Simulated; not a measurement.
AgI (Iodargyrite):

```
I Ag
1.0
     4.59000    0.00000    0.00000
    -2.29500    3.97506    0.00000
     0.00000    0.00000    7.52000
I Ag
2 2
Direct
  0.33333 0.66667 0.50000
  0.66667 0.33333 0.00000
  0.33333 0.66667 0.13000
  0.66667 0.33333 0.63000
```

Base run:

| Property | Result |
| --- | --- |
| Program | unnamed code |
| Functional | PBEsol |
| Potentials or basis | all-electron LAPW, relativistic spinors |
| Cutoff | 236 eV (chosen from the basis error) |
| Basis error allowed | 0.002 eV/atom |
| k mesh | 5 × 5 × 3 |
| Occupations | fermi-dirac, width 0.05 eV |
| Spin | spin-orbit coupling, no magnetisation |

Its results: band gap on the k mesh 1.00 eV, direct; pressure -0.7 GPa; largest force 0.077 eV/Å.

The run is repeated on the same cell with these changes: potentials or basis from all-electron LAPW, relativistic spinors to all-electron LAPW, scalar-relativistic; spin from spin-orbit coupling, no magnetisation to no spin polarisation. What comes out?

Band gap on the k mesh 1.24 eV, direct; pressure -0.7 GPa; largest force 0.077 eV/Å.

Spin-orbit coupling splits the band edges, which narrows the gap.

Caveats: spin-orbit coupling is left out, which moves the levels of the heavy elements (some runs).

Wall times with 4 atoms in the input: PBEsol band structure, 34 s; PBEsol band structure with spin-orbit coupling, 3.4 min. They ran on 2 threads of Arm Neoverse V2. Launch command: `dft run input.yaml --threads 2 --pin off --max-ram 8192MiB --backend cpu --events-out ev --progress --plain --runs-dir out`. This isn't a like-for-like benchmark. The hosts were shared, and the program was a development build.
